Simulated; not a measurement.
## TiB: moving B off its site

TiB, F-43m, a = 4.202 Å (as given, not relaxed at this level: 112.4 GPa). The structure is a COD entry; whether it is the stable form wasn't checked. The program: PBEsol, PAW, 420 eV, Γ-centred 20×20×20 mesh on 2 atoms, Gaussian smearing 0.15 eV; no spin polarisation.

```xyz
2
Lattice="0.0000 2.1010 2.1010 2.1010 0.0000 2.1010 2.1010 2.1010 0.0000" Properties=species:S:1:pos:R:3 pbc="T T T"
Ti    3.1515    3.1515    3.1515
B     0.0000    0.0000    0.0000
```

Atom 2 (B) moves by x along the unit vector (0.000, -0.707, -0.707), with its periodic images; all else is held. y is the free energy of the cell over the start, F the force along the path summed over the moved atoms. Symmetry makes y even in x.

```
  x (Å) y (meV) F (eV/Å)
-0.1000    105.8      2.09
-0.0500        ?         ?
 0.0000      0.0      0.00
 0.0125      1.7     -0.27
 0.0250      6.7     -0.53
 0.0375     15.0     -0.80
 0.0625     41.6     -1.33
 0.0750     59.8     -1.58
 0.0875     81.3     -1.84
```

Question: Fit y = c2 x² + c4 x⁴ to the energies of the other rows, give the force constant, and predict energy and force of the missing row.

Answer: Least squares on the rows shown. y = 10700 x² − 11850 x⁴. The force constant is 2 c2 = 21.4 eV/Å², for the cell as given, at 112.4 GPa (for all images moving together, not for a lone atom). With two atoms in a cubic cell this is the optical mode at Γ (in a metal it hangs on mesh and smearing): ω = 521.5 √(2 c2/μ) = 812 cm⁻¹ for μ = 8.82 u. The force −dy/dx at the missing row is 1.06 eV/Å (computed 1.06). At x = -0.0500 the fit asked for gives 26.7 meV. The run gave 26.7 meV, the same to the digits shown.

Run times: 9 of the runs behind this (PBEsol single point; inputs of 2 atoms) needed 6.8 s to 1.9 min of wall time each (median 80 s), on one thread of Arm Neoverse N1 or Arm Neoverse V2. Launch command: `dft run input.yaml --threads 1 --pin off --max-ram 2560MiB --backend cpu --events-out ev --progress --plain --runs-dir out`. The hosts were shared, and the program was a development build.
